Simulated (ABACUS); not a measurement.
# CuI (Marshite) (F-43m) in ABACUS: equation of state, part 2 of 2

ABACUS 3.10.1. Earlier steps stand in the parts before.

### 3 Equation of state, PBEsol, 26.75 Å³/atom (volume scaled by 0.96)

INPUT

```
INPUT_PARAMETERS
suffix              CuI
calculation         scf
basis_type          pw
pseudo_dir          ./
symmetry            1
dft_functional      pbesol
ecutwfc             92
pseudo_rcut         7
nspin               1
nbands              17
ks_solver           dav
smearing_method     fd
smearing_sigma      0.00367493
scf_thr             1e-08
scf_nmax            100
mixing_type         broyden
mixing_beta         0.7
cal_force           1
cal_stress          1
kpar                4
```

STRU

```
ATOMIC_SPECIES
I 126.9045 I.upf
Cu 63.5460 Cu.upf

LATTICE_CONSTANT
1.8897261246

LATTICE_VECTORS
0.0000000000 2.9905287613 2.9905287613
2.9905287613 0.0000000000 2.9905287613
2.9905287613 2.9905287613 0.0000000000

ATOMIC_POSITIONS
Direct

I
0.0
1
0.0000000000 0.0000000000 0.0000000000 1 1 1

Cu
0.0
1
0.7500000000 0.7500000000 0.7500000000 1 1 1
```

KPT

```
K_POINTS
0
Gamma
8 8 8 0 0 0
```

Potentials or basis: PseudoDojo NC SR 0.4.1 PBEsol standard, plane waves.

Started as:

```bash
$ OMP_NUM_THREADS=1 mpirun -np 4 abacus > log
```

running log:

```text
ABACUS v3.10.1

               Atomic-orbital Based Ab-initio Computation at UStc

 ------------------------------------------------------------------------------------

 READING GENERAL INFORMATION
                           global_out_dir = OUT.CuI/
                           global_in_card = INPUT
                               pseudo_dir = ./
                              orbital_dir =
                                    DSIZE = 4
                                    GSIZE = 1

 READING UNITCELL INFORMATION
                                    ntype = 2
                  lattice constant (Bohr) = 1.88973
              lattice constant (Angstrom) = 1

 READING ATOM TYPE 1
                               atom label = I
                      L=0, number of zeta = 1
                      L=1, number of zeta = 1
                      L=2, number of zeta = 1
             number of atom for this type = 1

 READING ATOM TYPE 2
                               atom label = Cu
                      L=0, number of zeta = 1
                      L=1, number of zeta = 1
                      L=2, number of zeta = 1
             number of atom for this type = 1

                        TOTAL ATOM NUMBER = 2
DIRECT COORDINATES
    atom                   x                   y                   z     mag                  vx                  vy                  vz
taud_I1            0.0000000000        0.0000000000        0.0000000000  0.0000        0.0000000000        0.0000000000        0.0000000000
taud_Cu1            0.7500000000        0.7500000000        0.7500000000  0.0000        0.0000000000        0.0000000000        0.0000000000

                          Volume (Bohr^3) = 360.97
                             Volume (A^3) = 53.4901

 Lattice vectors: (Cartesian coordinate: in unit of a_0)
                   +0            +2.99053            +2.99053
             +2.99053                  +0            +2.99053
             +2.99053            +2.99053                  +0
 Reciprocal vectors: (Cartesian coordinate: in unit of 2 pi/a_0)
            -0.167195           +0.167195           +0.167195
            +0.167195           -0.167195           +0.167195
            +0.167195           +0.167195           -0.167195
 The esolver type has been set to : ksdft_pw

                PAO radial cut off (Bohr) = 7

 Read in pseudopotential file is I.upf
                     pseudopotential type = NC
          exchange-correlation functional = PBESOL
                 nonlocal core correction = 1
                        valence electrons = 7
                                     lmax = 2
                           number of zeta = 2
                     number of projectors = 6
                           L of projector = 0
[... 5 lines left out ...]
                PAO radial cut off (Bohr) = 7

 Read in pseudopotential file is Cu.upf
                     pseudopotential type = NC
          exchange-correlation functional = PBESOL
                 nonlocal core correction = 1
                        valence electrons = 19
                                     lmax = 2
                           number of zeta = 4
                     number of projectors = 6
                           L of projector = 0
                           L of projector = 0
                           L of projector = 1
                           L of projector = 1
                           L of projector = 2
                           L of projector = 2
     initial pseudo atomic orbital number = 14

 SETUP THE ELECTRONS NUMBER
             electron number of element I = 7
       total electron number of element I = 7
            electron number of element Cu = 19
      total electron number of element Cu = 19
            AUTOSET number of electrons:  = 26
                           occupied bands = 13
                                   NBANDS = 17
                                   NLOCAL = 18

[... 100 lines left out ...]
       3  0.25000000  0.25000000  0.25000000  0.0156       2
       4  0.37500000  0.37500000  0.37500000  0.0156       3
       5  0.50000000  0.50000000  0.50000000  0.0078       4
       6  0.12500000  0.12500000  0.00000000  0.0117       9
[... 21 lines left out ...]
      28 -0.12500000  0.50000000  0.37500000  0.0234     101
      29  0.50000000  0.25000000 -0.25000000  0.0117     166

                               nkstot now = 29
[... K-POINTS DIRECT COORDINATES: 29 rows ...]

           k-point number in this process = 8
       minimum distributed K point number = 7
[... stars of the k points ...]

[... K-POINTS CARTESIAN COORDINATES: 8 rows ...]

[... K-POINTS DIRECT COORDINATES: 8 rows ...]

 SETUP PLANE WAVES FOR WAVE FUNCTIONS
     energy cutoff for wavefunc (unit:Ry) = 92
              fft grid for wave functions = [ 50, 50, 50 ]
                    number of plane waves = 6231
                         number of sticks = 439

 PARALLEL PW FOR WAVE FUNCTIONS
     PROC   COLUMNS(POT)             PW
        1            439           6231
 --------------- sum -------------------
        1            439           6231

 SETUP NONLOCAL PSEUDOPOTENTIALS IN PLANE WAVE BASIS
 I non-local projectors:
 projector 1 L=0
 projector 2 L=0
 projector 3 L=1
 projector 4 L=1
 projector 5 L=2
 projector 6 L=2
 Cu non-local projectors:
 projector 1 L=0
 projector 2 L=0
 projector 3 L=1
 projector 4 L=1
 projector 5 L=2
 projector 6 L=2
      TOTAL NUMBER OF NONLOCAL PROJECTORS = 36

 Init Non-Local PseudoPotential table :
 Init Non-Local-Pseudopotential done.

                                     npwx = 5396

 Make real space PAO into reciprocal space.
       max mesh points in Pseudopotential = 701
     dq(describe PAO in reciprocal space) = 0.01
                                    max q = 1155

 number of pseudo atomic orbitals for I is 2
WARNING: norm of atomic wavefunction # 1 of atomic type I is 0.999992, renormalized
WARNING: norm of atomic wavefunction # 2 of atomic type I is 0.999442, renormalized

 number of pseudo atomic orbitals for Cu is 4
WARNING: norm of atomic wavefunction # 3 of atomic type Cu is 0.999944, renormalized
WARNING: norm of atomic wavefunction # 4 of atomic type Cu is 0.996041, renormalized

 -------------------------------------------
[... 5 lines left out ...]

 Notice: Threshold on eigenvalues was too large.
 hsover_error=0.26 > DRHO=0.103476
 Origin diag ethr = 0.01
 New diag ethr = 0.000397986

 Density error is 0.109549653785
                          Error Threshold = 0.000397986417336
----------------------------------------------------------
     Energy           Rydberg                 eV
----------------------------------------------------------
 E_KohnSham     -404.7739135977      -5507.2316266881
 E_Harris       -412.2851695983      -5609.4275074333
 E_Fermi        0.6084750900         8.2787283149
----------------------------------------------------------
[... 75 lines left out ...]
 Density error is 4.1177130627e-09
                          Error Threshold = 4.23487862816e-10
----------------------------------------------------------
     Energy           Rydberg                 eV
----------------------------------------------------------
 E_KohnSham     -404.8327138181      -5508.0316447293
 E_KS(sigma->0) -404.8327138107      -5508.0316446293
 E_Harris       -404.8314566571      -5508.0145401773
 E_band         -38.1213083542       -518.6670088322
 E_one_elec     -347.2169322237      -4724.1287203216
 E_Hartree      181.7930572877       2473.4214359538
 E_xc           -54.2199703766       -737.7005425127
 E_Ewald        -185.1888684909      -2519.6238176489
 E_entropy(-TS) -0.0000000147        -0.0000002000
 E_descf        0.0000000000         0.0000000000
 E_exx          0.0000000000         0.0000000000
 E_Fermi        0.5750966951         7.8245919537
----------------------------------------------------------

 charge density convergence is achieved
 final etot is -5508.0316447 eV
 EFERMI = 7.8245919537 eV

 STATE ENERGY(eV) AND OCCUPATIONS    NSPIN == 1
 1/8 kpoint (Cartesian) = 0.0000 0.0000 0.0000 (5329 pws)
       1       -104.121     0.00390625
       2       -61.7033     0.00390625
       3       -61.7033     0.00390625
       4       -61.7033     0.00390625
       5       -7.06248     0.00390625
       6        3.38587     0.00390625
[... 9 lines left out ...]
      16        12.0198    1.42249e-39
[... 82 lines left out ...]
       4       -61.7033      0.0234375
       5       -6.95592      0.0234375
       6        3.03926      0.0234375
[... 9 lines left out ...]
      16        12.6260    4.63216e-44
      17        12.6260    4.63216e-44

[... levels at 2 further k points ...]

------------------------------------------------------------------------------------------
 TOTAL-FORCE (eV/Angstrom)
------------------------------------------------------------------------------------------
                        I1         0.0000000000         0.0000000000         0.0000000000
                       Cu1         0.0000000000         0.0000000000         0.0000000000
------------------------------------------------------------------------------------------

----------------------------------------------------------------
 TOTAL-STRESS (KBAR)
----------------------------------------------------------------
        -7.2440059325         0.0000000000        -0.0000000000
         0.0000000000        -7.2440059325        -0.0000000000
         0.0000000000        -0.0000000000        -7.2440059325
----------------------------------------------------------------
 TOTAL-PRESSURE: -7.244006 KBAR

 --------------------------------------------
 !FINAL_ETOT_IS -5508.0316447292871089 eV
 --------------------------------------------
```

Results:

```
Free energy            : -5508.0316 eV
Pressure               : -0.7 GPa
Band gap on the k mesh : 1.08 eV, direct
```

Caveat: spin-orbit coupling is left out, which moves the levels of the heavy elements.

### 4 Equation of state, PBEsol, 27.30 Å³/atom (volume scaled by 0.98)

INPUT is that of step 3.

STRU: that of step 3 with these lines changed.

```diff
@@ -8,5 +8,5 @@
 LATTICE_VECTORS
-0.0000000000 2.9905287613 2.9905287613
-2.9905287613 0.0000000000 2.9905287613
-2.9905287613 2.9905287613 0.0000000000
+0.0000000000 3.0111537494 3.0111537494
+3.0111537494 0.0000000000 3.0111537494
+3.0111537494 3.0111537494 0.0000000000
```

KPT is that of step 3.

Started as:

```bash
$ OMP_NUM_THREADS=1 mpirun -np 4 abacus > log
```

Hardware: 4 MPI ranks of Intel Xeon Platinum 8259CL at 2.50GHz (Skylake/Cascade Lake), shared host.

The run converged. Its results:

```yaml
Free_energy: -5508.0234 eV
Pressure: -1.6 GPa
Band_gap_on_the_k_mesh: 1.03 eV, direct
```

Caveat: spin-orbit coupling is left out, which moves the levels of the heavy elements.

### 5 Equation of state, PBEsol, 27.86 Å³/atom

INPUT is that of step 4.

STRU: that of step 4 with these lines changed.

```diff
@@ -8,5 +8,5 @@
 LATTICE_VECTORS
-0.0000000000 3.0111537494 3.0111537494
-3.0111537494 0.0000000000 3.0111537494
-3.0111537494 3.0111537494 0.0000000000
+0.0000000000 3.0315000000 3.0315000000
+3.0315000000 0.0000000000 3.0315000000
+3.0315000000 3.0315000000 0.0000000000
```

KPT is that of step 4.

Started as:

```bash
$ OMP_NUM_THREADS=1 mpirun -np 4 abacus > log
```

Results (log left out):

```
Free energy            : -5508.0094 eV
Pressure               : -2.4 GPa
Band gap on the k mesh : 0.98 eV, direct
```

Caveat: spin-orbit coupling is left out, which moves the levels of the heavy elements.

### 6 Equation of state, PBEsol, 28.42 Å³/atom (volume scaled by 1.02)

INPUT is that of step 5.

STRU: that of step 5 with these lines changed.

```diff
@@ -8,5 +8,5 @@
 LATTICE_VECTORS
-0.0000000000 3.0315000000 3.0315000000
-3.0315000000 0.0000000000 3.0315000000
-3.0315000000 3.0315000000 0.0000000000
+0.0000000000 3.0515767440 3.0515767440
+3.0515767440 0.0000000000 3.0515767440
+3.0515767440 3.0515767440 0.0000000000
```

KPT is that of step 5.

Potentials or basis: PseudoDojo NC SR 0.4.1 PBEsol standard, plane waves.

Started as:

```bash
$ OMP_NUM_THREADS=1 mpirun -np 4 abacus > log
```

Results (log left out):

| Property | Result |
| --- | --- |
| Free energy | -5507.9904 eV |
| Pressure | -3.1 GPa |
| Band gap on the k mesh | 0.93 eV, direct |

Caveat: spin-orbit coupling is left out, which moves the levels of the heavy elements.

### 7 Equation of state, PBEsol, 28.97 Å³/atom (volume scaled by 1.04)

INPUT is that of step 6.

STRU: that of step 6 with these lines changed.

```diff
@@ -8,5 +8,5 @@
 LATTICE_VECTORS
-0.0000000000 3.0515767440 3.0515767440
-3.0515767440 0.0000000000 3.0515767440
-3.0515767440 3.0515767440 0.0000000000
+0.0000000000 3.0713927327 3.0713927327
+3.0713927327 0.0000000000 3.0713927327
+3.0713927327 3.0713927327 0.0000000000
```

KPT is that of step 6.

Started as:

```bash
$ OMP_NUM_THREADS=1 mpirun -np 4 abacus > log
```

Results (log left out):

```yaml
Free_energy: -5507.9669 eV
Pressure: -3.7 GPa
Band_gap_on_the_k_mesh: 0.89 eV, direct
```

Caveat: spin-orbit coupling is left out, which moves the levels of the heavy elements.

### 8 Equation of state, PBEsol, 29.53 Å³/atom (volume scaled by 1.06)

INPUT is that of step 7.

STRU: that of step 7 with these lines changed.

```diff
@@ -8,5 +8,5 @@
 LATTICE_VECTORS
-0.0000000000 3.0713927327 3.0713927327
-3.0713927327 0.0000000000 3.0713927327
-3.0713927327 3.0713927327 0.0000000000
+0.0000000000 3.0909562712 3.0909562712
+3.0909562712 0.0000000000 3.0909562712
+3.0909562712 3.0909562712 0.0000000000
```

KPT is that of step 7.

Started as:

```bash
$ OMP_NUM_THREADS=1 mpirun -np 4 abacus > log
```

Hardware: 4 MPI ranks of Intel Xeon Platinum 8259CL at 2.50GHz (Skylake/Cascade Lake), shared host.

It converged, with:

| Property | Result |
| --- | --- |
| Free energy | -5507.9395 eV |
| Pressure | -4.2 GPa |
| Band gap on the k mesh | 0.85 eV, direct |

Caveat: spin-orbit coupling is left out, which moves the levels of the heavy elements.

### 9 Equation of state, PBEsol

Potentials or basis: PseudoDojo NC SR 0.4.1 PBEsol standard, plane waves.

No new run: the results of the series are fitted here.

Results:

* Equilibrium volume: 26.34 Å³/atom
* Bulk modulus: 49 GPa
* Pressure derivative of the bulk modulus: 5.2

Energy against volume, from the lowest point:
```tsv
volume (Å³/atom)	energy (meV/atom)
26.188	0.00
26.745	0.82
27.302	4.92
27.859	11.92
28.417	21.45
28.974	33.19
29.531	46.88
```

Caveat: the run has no spin polarisation. Spin-orbit coupling is left out, which matters for the levels of I.
